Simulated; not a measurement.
Ni on a Sr site in BaSrO$_{2}$

Level of theory: DFT PBE, scalar-relativistic, plane waves, PAW. Run with 420 eV cutoff, 2×2×2 k-mesh, shifted by half a step, Gaussian smearing of 0.01 eV, collinear spin.

Host crystal, relaxed:

```xyz
4
Lattice="3.8225 0.0000 0.0000 0.0000 3.8225 0.0000 0.0000 0.0000 5.3987" Properties=species:S:1:pos:R:3 pbc="T T T"
Ba    1.9112    1.9112    2.6993
Sr    0.0000    0.0000    0.0000
O     1.9112    1.9112    0.0000
O     0.0000    0.0000    2.6993
```

Supercell of 32 atoms, rows in host cell vectors: -2 0 1; 2 0 1; 0 2 -1. Atoms relax at the host's cell, keeping the symmetry that the supercell leaves at the site. The cell is small, so energies carry finite-size errors of tenths of an eV. The host's Kohn–Sham gap is 2.29 eV. Atoms are taken from and returned to the elements' standard states.

Spin-orbit coupling is left out, which matters for the bands and energies of heavy elements.

Defect: Ni on a Sr site set at (0.000, 0.000, 0.000) of the host cell. In charge 0 some atom moved by up to 0.9 Å, so the relaxed defect can differ in kind from the start. Before relaxation its nearest neighbours are 6 O at 2.70 Å.

| charge | E_f at the valence band top (eV) | moment (μB) | largest move (Å) | atoms near the site |
| --- | --- | --- | --- | --- |
| 0 | 5.57 | 2.00 | 0.91 | 2 O at 1.79 Å, 4 O at 3.04 Å |

Run times: 6 of the runs behind this took 2.9 s to 6.1 min of wall time each (median 13 s), on 1 to 4 threads (processor not recorded). For example: PBE single point, 8.9 s on 4 threads; PBE relaxation, 6.1 min on 4 threads. Each time covers all that its run computed. The program was a development build.
